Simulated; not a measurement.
The system is ZnNi.

```
Zn Ni
1.0
     2.75418    0.00000    0.00000
     0.00000    2.75418    0.00000
     0.00000    0.00000    3.21400
Zn Ni
1 1
Direct
  0.50000 0.50000 0.50000
  0.00000 0.00000 0.00000
```

| Quantity | Value |
| --- | --- |
| Program | unnamed code |
| Task | relaxation of cell and atoms |
| Functional | BLYP |
| Potentials or basis | all-electron LAPW, scalar-relativistic |
| Basis error allowed | 0.001 eV/atom |
| k mesh | 7 × 7 × 6 |
| Occupations | fermi-dirac, width 0.05 eV |
| Spin | collinear spin, ferromagnetic start |
| Starting moments | [0.0, 1.0] μB |

At the start: volume 12.19 Å³/atom.

Problem. Where does the relaxation end?

Solution. Over 7 steps the energy falls by 13.7 meV/atom and the volume is 12.76 Å³/atom (+4.7 %); space group P4/mmm (No. 123, to 0.05 Å); moment 0.00 μB per cell.

The path:
| step | energy change (eV) | largest force (eV/Å) | volume (Å³) |
| --- | --- | --- | --- |
| 1 | 0.0000 | 0.0000 | 24.38 |
| 2 | -0.0184 | 0.0000 | 24.97 |
| 3 | -0.0253 | 0.0000 | 25.49 |
| 4 | -0.0264 | 0.0000 | 25.57 |
| 5 | -0.0273 | 0.0000 | 25.50 |
| 6 | -0.0273 | 0.0000 | 25.52 |
| 7 | -0.0273 | 0.0000 | 25.52 |

Final structure:
```yaml
crystal:
  lattice:
    - [2.74176, 0.00000, 0.00000]
    - [0.00000, 2.74176, 0.00000]
    - [0.00000, 0.00000, 3.39427]
  atoms:
    - { symbol: Zn, position: [0.50000, 0.50000, 0.50000] }
    - { symbol: Ni, position: [0.00000, 0.00000, 0.00000] }
```

Caveat: the k mesh is thin for a metal, which can move the energy by tens of meV per atom; the starting moments weren't kept.

The BLYP cell relaxation behind this (2 atoms in its input) needed 68 s of wall time on 2 threads of Arm Neoverse V1, with a peak memory of 0.47 GiB. The command was `dft run input.yaml --threads 2 --pin off --max-ram 6144MiB --backend cpu --events-out ev --progress --plain --runs-dir out`. The host was shared, so the time is rough. The program was a development build.
